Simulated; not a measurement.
A run of the program:

The input input.yaml:

```yaml
crystal:
  lattice:
    - [2.533, 0.0, 0.0]
    - [0.0, 2.533, 0.0]
    - [0.0, 0.0, 3.582]
  atoms:
    - { symbol: Ni, position: [0.5, 0.5, 0.5], spin: 1.0 }
    - { symbol: Fe, position: [0.0, 0.0, 0.0], spin: 3.0 }
kpoints:
  mp_grid: { grid: [10, 10, 8] }
scf:
  occupations: { method: fermi_dirac, width: 0.05 }
hamiltonian:
  xc: pbe
  pseudopotentials: { kind: all_electron, lapw: { basis_error: 0.001 } }
magnetization:
  spin_polarized: true
output:
  forces: true
  stress: true
  eigenvalues: true
  populations: true
```

Potentials or basis: all-electron LAPW, scalar-relativistic.

Run with:

```sh
$ dft run input.yaml --threads 2 --pin off --max-ram 6144MiB --backend cpu --events-out ev --progress --plain --runs-dir out
```

Hardware: 2 threads of Arm Neoverse V2 (shared host).

How long does it take, and how much memory?

Wall time 30 s on 2 threads of Arm Neoverse V2, on a shared host, peak memory 0.65 GiB. Counts: scf iterations 11, plane waves 263, k points 105, bands 23.
